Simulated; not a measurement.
**Al5C3N: field gradients as cell or settings change**

More tests of how the quadrupolar parameters of Al5C3N respond to changes of cell, atoms or settings. The cell is a COD entry. Its positions were relaxed in an earlier run. Planned: a check of shift with n_extra_bands; a check of ecutwfc with grid with shift; a check of preconditioner with method with width; equal xy, yz and zx shear strains of -1 %, ions relaxed.

Program: an electronic-structure code. Level of theory: DFT, PBE, plane-wave PAW, default files, scalar-relativistic, as far as a step names no other. These are calculated values, not measurements.

1 further run of the same task is left out (set aside as unsound or not needed).

**1. The system as given**

The structure is hexagonal, space group P6_3mc (No. 186). Conventional cell: a = 3.281 Å, b = 3.281 Å, c = 21.670 Å, α = 90.00°, β = 90.00°, γ = 120.00°. Al (site symmetry 3m) is surrounded by 1 C at 1.95 Å and 3 N at 2.00 Å. Around Al (site symmetry 3m) lie 4 C at 1.92 to 2.24 Å. Al (site symmetry 3m) is surrounded by 1 N at 1.84 Å and 3 C at 2.11 Å. Around Al (site symmetry 3m) lie 4 C at 1.93 to 2.14 Å. Around Al (site symmetry 3m) lie 4 C at 1.89 to 2.17 Å. C (site symmetry 3m) has 6 Al at 2.11 to 2.17 Å as nearest neighbours. C (site symmetry 3m) has 5 Al at 1.92 to 2.14 Å as nearest neighbours. C (site symmetry 3m) has 5 Al at 1.89 to 2.24 Å as nearest neighbours. Only part of the 9 independent sites is listed.

As a file:

```
Al C N
1.0
     3.28100    0.00000    0.00000
    -1.64050    2.84143    0.00000
     0.00000    0.00000   21.67000
Al C N
10 6 2
Cartesian
  0.0000 0.0000 3.4470
  0.0000 0.0000 14.2820
  0.0000 1.8943 5.6898
  1.6405 0.9471 16.5248
  0.0000 1.8943 0.9667
  1.6405 0.9471 11.8017
  0.0000 0.0000 7.5321
  0.0000 0.0000 18.3671
  0.0000 1.8943 9.8129
  1.6405 0.9471 20.6479
  0.0000 0.0000 0.0431
  0.0000 0.0000 10.8781
  0.0000 0.0000 5.3935
  0.0000 0.0000 16.2285
  0.0000 1.8943 7.9254
  1.6405 0.9471 18.7604
  0.0000 1.8943 2.8112
  1.6405 0.9471 13.6462
```

The earlier run gave: gap on the mesh 0.80 eV, largest force 0.009 eV/Å, pressure 4.2 GPa.

The printed gradients, by site:

| site | atoms | first shell | V_zz (10²¹ V/m²) | η | C_Q (MHz) |
| --- | --- | --- | --- | --- | --- |
| Al1 | 1, 2 | 1 C at 1.95 Å, 3 N at 2.00 Å | -2.17 | 0.00 | -7.71 (²⁷Al) |
| Al3 | 3, 4 | 4 C at 1.92–2.24 Å; also 1 N at 2.88 Å | 6.43 | 0.00 | 22.8 (²⁷Al) |
| Al5 | 5, 6 | 1 N at 1.84 Å, 3 C at 2.11 Å | -3.33 | 0.00 | -11.8 (²⁷Al) |
| Al7 | 7, 8 | 4 C at 1.93–2.14 Å; also 1 C at 3.35 Å | 4.19 | 0.00 | 14.9 (²⁷Al) |
| Al9 | 9, 10 | 4 C at 1.89–2.17 Å | -4.66 | 0.00 | -16.5 (²⁷Al) |
| C11 | 11, 12 | 6 Al at 2.11–2.17 Å | -0.43 | 0.00 | – |
| C13 | 13, 14 | 5 Al at 1.92–2.14 Å | 1.26 | 0.00 | – |
| C15 | 15, 16 | 5 Al at 1.89–2.24 Å | 1.46 | 0.00 | – |
| N | 17, 18 | 4 Al at 1.84–2.00 Å; also 1 Al at 2.88 Å | -0.88 | 0.00 | -0.436 (¹⁴N) |

Conventions: |V_zz| ≥ |V_yy| ≥ |V_xx|, η = (V_xx − V_yy)/V_zz, C_Q = eQV_zz/h. Quadrupole moments are those of Pyykkö's year-2017 table. A dash under C_Q marks elements without a common quadrupolar isotope.

**2. Settings changed: kpoints.mp_grid.shift = [0.5, 0.5, 0.5], scf.n_extra_bands = 32**

File input.yaml:

```yaml
crystal:
  lattice:
    - [3.281, 0.0, 0.0]
    - [-1.6405, 2.8414293498, 0.0]
    - [0.0, 0.0, 21.67]
  atoms:
    - { symbol: Al, position: [0.0, 0.0, 0.1590689409] }
    - { symbol: Al, position: [0.0, 0.0, 0.6590689409] }
    - { symbol: Al, position: [0.3333333333, 0.6666666667, 0.2625650258] }
    - { symbol: Al, position: [0.6666666667, 0.3333333333, 0.7625650258] }
    - { symbol: Al, position: [0.3333333333, 0.6666666667, 0.044610183] }
    - { symbol: Al, position: [0.6666666667, 0.3333333333, 0.544610183] }
    - { symbol: Al, position: [0.0, 0.0, 0.3475842054] }
    - { symbol: Al, position: [0.0, 0.0, 0.8475842054] }
    - { symbol: Al, position: [0.3333333333, 0.6666666667, 0.4528345362] }
    - { symbol: Al, position: [0.6666666667, 0.3333333333, 0.9528345362] }
    - { symbol: C, position: [0.0, 0.0, 0.0019893314] }
    - { symbol: C, position: [0.0, 0.0, 0.5019893314] }
    - { symbol: C, position: [0.0, 0.0, 0.2488912845] }
    - { symbol: C, position: [0.0, 0.0, 0.7488912845] }
    - { symbol: C, position: [0.3333333333, 0.6666666667, 0.365730078] }
    - { symbol: C, position: [0.6666666667, 0.3333333333, 0.865730078] }
    - { symbol: "N", position: [0.3333333333, 0.6666666667, 0.1297264148] }
    - { symbol: "N", position: [0.6666666667, 0.3333333333, 0.6297264148] }
kpoints:
  mp_grid: { grid: [10, 10, 2], shift: [0.5, 0.5, 0.5] }
scf:
  occupations: { method: fermi_dirac, width: 0.02 }
  n_extra_bands: 32
hamiltonian:
  xc: pbe
  pseudopotentials: { kind: paw }
output:
  forces: true
  stress: true
  populations: true
  efg:
    quadrupole_moments_barn: { Al: 0.1466, "N": 0.02044 }
    contact_densities: true
  write_density: true
  write_potential: true
  elf: true
  volumetric_format: npy
```

Command:

```
$ dft run input.yaml --threads 1 --pin off --max-ram 3072MiB --backend cpu --events-out ev --progress --plain --runs-dir out
```

Standard output, shortened:

```text
Warning: crystal.symmetry: narrowed to the stabiliser of the k-point mesh — unitary ops 12 → 4; excluded 8 operations that carry a point of the 10×10×2 mesh (shift [0.5, 0.5, 0.5]) off the mesh (the run samples exactly the mesh kpoints.mp_grid names, as under crystal.symmetry.detect: [...]
Warning: RAYON_NUM_THREADS=1 ignored (pool sized by the plan → 1); use --threads N
scf.n_extra_bands = 32 over 32 filled bands (N_el = 64.0): the run solves 64 bands
[...]
Pseudopotentials: kind: paw
Pseudopotential: Al, paw, valence charge 3, recommended cutoff 420 eV (normal), Al.paw
Pseudopotential: C, paw, valence charge 4, recommended cutoff 420 eV (normal), C.paw
Pseudopotential: N, paw, valence charge 5, recommended cutoff 420 eV (normal), N.paw
Functional definition: PBE
[...]
Crystal: 18 atoms, lattice volume = 202.024 Å³
[...]
            electrostatic potential = -418.570174 V   contact ρ = 867.361516 e/Å³
[...]
            electrostatic potential = -418.570174 V   contact ρ = 867.361516 e/Å³
[...]
            electrostatic potential = -515.729260 V   contact ρ = 1413.581385 e/Å³
[...]
            electrostatic potential = -515.729260 V   contact ρ = 1413.581385 e/Å³
--- Band table (eV; the first three rows and the last of 30) ---
[...]
--- Löwdin populations: 18 sites ---
  site symbol       q [e]
     0     Al      1.9565
     1     Al      1.9565
     2     Al      2.0202
     3     Al      2.0202
     4     Al      2.0772
     5     Al      2.0772
     6     Al      2.0400
     7     Al      2.0400
     8     Al      2.1067
     9     Al      2.1067
    10      C      5.0935
    11      C      5.0935
    12      C      5.2352
    13      C      5.2352
    14      C      5.2060
    15      C      5.2060
    16      N      5.9804
    17      N      5.9804
  spilling = 0.008888 (of n_electrons = 64.000000)
```

Run time: 30 s. Hardware: 1 thread of Intel Xeon Platinum 8488C (Sapphire Rapids), shared host; peak memory 0.69 GiB.

State: gap on the mesh 0.93 eV, largest force 0.009 eV/Å, pressure 4.2 GPa.

**3. Settings changed: basis.ecutwfc = 800 eV, kpoints.mp_grid.grid = [8, 8, 2], kpoints.mp_grid.shift = [0.5, 0.5, 0.5]**

input.yaml, as its differences from that of step 2:

```diff
@@ -25,6 +25,5 @@
 kpoints:
-  mp_grid: { grid: [10, 10, 2], shift: [0.5, 0.5, 0.5] }
+  mp_grid: { grid: [8, 8, 2], shift: [0.5, 0.5, 0.5] }
 scf:
   occupations: { method: fermi_dirac, width: 0.02 }
-  n_extra_bands: 32
 hamiltonian:
@@ -39,5 +38,3 @@
     contact_densities: true
-  write_density: true
-  write_potential: true
-  elf: true
-  volumetric_format: npy
+basis:
+  ecutwfc: "800 eV"
```

Command:

```
$ dft run input.yaml --threads 1 --pin off --max-ram 3072MiB --backend cpu --events-out ev --progress --plain --runs-dir out
```

Standard output, shortened:

```text
Warning: crystal.symmetry: narrowed to the stabiliser of the k-point mesh — unitary ops 12 → 4; excluded 8 operations that carry a point of the 8×8×2 mesh (shift [0.5, 0.5, 0.5]) off the mesh (the run samples exactly the mesh kpoints.mp_grid names, as under crystal.symmetry.detect: false, [...]
Warning: RAYON_NUM_THREADS=1 ignored (pool sized by the plan → 1); use --threads N
[...]
[... 3 set-up lines as earlier in the session ...]
[...]
            electrostatic potential = -515.741088 V   contact ρ = 1413.575736 e/Å³
--- Band table (eV; the first three rows and the last of 20) ---
[...]
--- Löwdin populations: 18 sites ---
  site symbol       q [e]
     0     Al      1.9568
     1     Al      1.9568
     2     Al      2.0204
     3     Al      2.0204
     4     Al      2.0774
     5     Al      2.0774
     6     Al      2.0402
     7     Al      2.0402
     8     Al      2.1069
     9     Al      2.1069
    10      C      5.0932
    11      C      5.0932
    12      C      5.2348
    13      C      5.2348
    14      C      5.2056
    15      C      5.2056
    16      N      5.9797
    17      N      5.9797
  spilling = 0.008906 (of n_electrons = 64.000000)
```

Wall time 39 s (1 thread of Intel Xeon Platinum 8488C (Sapphire Rapids), shared host); peak memory 0.89 GiB.

State: gap on the mesh 0.98 eV, largest force 0.009 eV/Å, pressure 4.2 GPa.

(Continued in part 2 of 3.)
